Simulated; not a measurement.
Run this with the program's Python interface and show what comes out.

The script reads `hfzrc2.xyz`:
```text
4
Lattice="3.30629832 0.0 0.0 0.0 3.30629832 0.0 0.0 0.0 4.6678928" Properties=species:S:1:pos:R:3 pbc="T T T"
Zr    1.65314916    1.65314916    2.33394640
Hf    0.00000000    0.00000000    0.00000000
C     0.00000000    0.00000000    2.33394640
C     1.65314916    1.65314916    0.00000000
```

Script `hfzrc2_walk.py`:
```python
"""Move one atom of HfZrC2 step by step, each SCF seeded by the last."""

import dft
import numpy as np


def main() -> None:
    xtal = dft.Crystal.from_extxyz("hfzrc2.xyz")

    start = np.array(xtal.resolved().sites[0].position)
    previous, rows = None, []
    for step in range(6):
        target = start + step * 0.005 * np.eye(3)[0]
        calc = xtal.move(0, to=target).calculation()
        calc = calc.kpoints(4, 4, 3, center="gamma")
        calc = calc.scf(tolerance=1e-06, extra_bands=4).occupations(dft.OccupationsMethod.COLD, width=0.1)
        calc = calc.basis(10 * dft.Ha)
        calc = calc.functional(dft.Functional.PBE, dispersion="d3bjatm")
        calc = calc.forces()
        session = calc.session()
        if previous is not None:
            session.seed_next_step(previous)
        previous = session.plan(retain="density").execute()
        data = previous.report
        rows.append((step, data["lagrangian_ev"], float(np.linalg.norm(data["forces_ev_ang"][0])), data["n_iterations"], data["n_symmetry_ops"]))
    rows = [(row[0], 1000 * (row[1] - rows[0][1]), *row[2:]) for row in rows]
    print("          step          dE meV  force on it eV/A      iterations      operations")
    for row in rows:
        print(f"{str(row[0]):>14s}  {row[1]:14.3f}  {row[2]:16.4f}  {row[3]:14d}  {row[4]:14d}")


if __name__ == "__main__":
    main()
```

```console
$ python hfzrc2_walk.py
DeckWarning: basis.ecutwfc = 272.11386245988 eV is below the records' recommended 420 eV, and the density's cutoff is lower with it unless basis.ecutrho_ratio is high enough to keep the records' density cutoff: compare with a run at a higher cutoff
DeckWarning: scf.convergence.dr2_threshold = 1e-6 eV is looser than this run's default, which is 1e-7 eV or tighter. The error in the forces grows as the threshold's square root, so leave the key out unless less accurate forces are enough
          step          dE meV  force on it eV/A      iterations      operations
             0           0.000            0.0000               6              16
             1           1.248            0.1531               4               4
             2           5.141            0.3213               4               4
             3          11.923            0.5008               5               4
             4          21.720            0.6852               4               4
             5          34.597            0.8736               5               4
```
(Warnings from the package without file and line.)

The settings weren't tested for convergence. The cutoff lies under the one recommended for these potentials. Dispersion corrections can be off by several per cent in the lattices of metals, and by several GPa in the pressure at a fixed cell. The mesh is modest for a metal, so energies can be off by several to tens of meV an atom and pressures by half a GPa or more; differences at equal mesh fare better. Spin-orbit coupling, which matters for elements this heavy, is left out. The structure comes from a database of computed cells and needn't be a stable or known phase. The first step keeps the crystal's symmetry; the moved atom lowers it. Wall time of the script: 9 s on 1 thread of Arm Neoverse V2, on a shared host, peak memory 0.38 GiB.

(Lines on the test bed's own set-up are left out of the output.)
